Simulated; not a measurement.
All cells below were computed with PBEsol (plane-wave PAW, no spin polarisation, atoms fixed as given).

Question: Rank them by the largest positive Bader charge, smallest first.
A.
TiRu (420 eV, 11×11×11 mesh on the cell that ran, as a rule the primitive one, fermi-dirac 0.1 eV)
Space group Pm-3m (No. 221). a = 3.108 Å, b = 3.108 Å, c = 3.108 Å, α = 90.00°, β = 90.00°, γ = 90.00°
| atom | site | symmetry | x | y | z |
| --- | --- | --- | --- | --- | --- |
| Ru | 1a | m-3m | 0.0000 | 0.0000 | 0.0000 |
| Ti | 1b | m-3m | 0.5000 | 0.5000 | 0.5000 |
B.
LiBr (420 eV, 8×8×8 mesh on the cell that ran, as a rule the primitive one, fermi-dirac 0.1 eV)
```cif
data_structure
_symmetry_space_group_name_H-M 'Fm-3m'
_symmetry_Int_Tables_number 225
_cell_length_a 5.3825
_cell_length_b 5.3825
_cell_length_c 5.3825
_cell_angle_alpha 90.000
_cell_angle_beta 90.000
_cell_angle_gamma 90.000
_cell_volume 155.94
loop_
_atom_site_label
_atom_site_type_symbol
_atom_site_symmetry_multiplicity
_atom_site_Wyckoff_symbol
_atom_site_fract_x
_atom_site_fract_y
_atom_site_fract_z
_atom_site_occupancy
Li1 Li 4 a 0.00000 0.00000 0.00000 1
Br1 Br 4 b 0.50000 0.00000 0.00000 1
```
C.
W (420 eV, 15×15×15 mesh on the cell that ran, as a rule the primitive one, fermi-dirac 0.1 eV)
Space group Im-3m (No. 229). a = 3.194 Å, b = 3.194 Å, c = 3.194 Å, α = 90.00°, β = 90.00°, γ = 90.00°
```json
{"atom": "W", "site": "2a", "symmetry": "m-3m", "x": "0.0000", "y": "0.0000", "z": "0.0000"}
```

Answer: C (+0.00 e), B (+0.89 e), A (+1.31 e).

Origins: LiBr, a known structure type with other elements, at an estimated volume; TiRu, a database entry at a rescaled volume; W, a database entry at a rescaled volume. Caveats for one or more cells: atoms or cell far from equilibrium.

Timing: 3 timed runs behind this needed 7.6 to 13 s of wall time each, on one thread (processor not recorded). The program was a development build.
